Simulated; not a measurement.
BaFeO₃

Level of theory: DFT, PBE with spin–orbit coupling, two-component spinors; plane waves to 420 eV with PAW datasets, 8×8×8 k-mesh, Gaussian smearing of 0.05 eV; PAW files: the program's generated set soft_2.

```yaml
crystal:
  lattice:
    - [3.95314, 0.00000, 0.00000]
    - [0.00000, 3.95314, 0.00000]
    - [0.00000, 0.00000, 3.95314]
  atoms:
    - { symbol: Ba, position: [0.00000, 0.00000, 0.00000] }
    - { symbol: Fe, position: [0.50000, 0.50000, 0.50000] }
    - { symbol: O, position: [0.50000, 0.50000, 0.00000] }
    - { symbol: O, position: [0.00000, 0.50000, 0.50000] }
    - { symbol: O, position: [0.50000, 0.00000, 0.50000] }
```

The chain of runs began from a cell as deposited in COD, expanded in volume. Of that entry: the entry's cell lengths or inner coordinates differ somewhat from later room-temperature determinations.

Magnetic state: ferromagnetic, site spin moments Fe 2.92; O 0.41 μB, along [001] (Cartesian), which lowers the symmetry.

The run above is the reference. The same cell was run again with other input settings; several of them aren't fit for production, so the rows show the settings' effect and aren't properties of the material.

| keys changed | outcome | ΔE (meV/atom) | P (GPa) | gap on the mesh (eV) | cell moment (μB) | largest force component (eV/Å) | SCF iterations | rough core-seconds | new warnings |
| --- | --- | --- | --- | --- | --- | --- | --- | --- | --- |
| none (reference) | converged | 0.0 | 0.0 | metal | 3.68 | 0.000 | – | – | – |
| basis.ecutrho_ratio: 4 → 9; scf.eigensolver.kind: "davidson"; hamiltonian.dispersion: "d3bjatm" | converged | – | -2.4 | metal | 3.68 | 0.000 | 19 | 270 | – |
| scf.algorithm: "density_mixing" | converged | 0.0 | 0.0 | metal | 3.68 | 0.000 | 18 | 150 | – |

ΔE is the energy with the smearing extrapolated to zero. It is left out where the change alters the Hamiltonian or the spin treatment. The varied runs start from atomic densities (corrected by the program's trained start where that serves), with the default search for lower states unless a row changes it, while the reference went on from a saved state, so a magnet may end in another state whatever the setting.

**Question.** What happens with these changes: hamiltonian.hubbard: {"sites": [{"species": "Fe", "l": "d", "u_eff": 4.0}], "double_counting": "fll"}?

**Answer.** outcome converged, P (GPa) 4.8, gap on the mesh (eV) metal, cell moment (μB) 4.00, largest force component (eV/Å) 0.000, SCF iterations 15, rough core-seconds 210, new warnings filled band counts differ across k points.

The pair part of a dispersion correction pulls inward (a three-body part mostly pushes out), and in metals and ionic crystals with large ions it often overbinds.

2 further runs (cut off, refused for memory, with changed atoms or starts, or in doubt) are left out.

Of the reference: Site moments are of spin, integrated over Gaussian weights of 0.5 Å, which gives about a tenth less on f atoms than spheres do. Compounds of this kind are often insulators, Mott or charge-transfer ones with an open 3d shell, so the metal found may come from the functional, which lacks a U or exact exchange, or from the structure. No antiparallel order was tried.

Hardware for the timed runs behind this: 4 threads of Arm Neoverse V2. The hosts were shared, and the program was a development build.
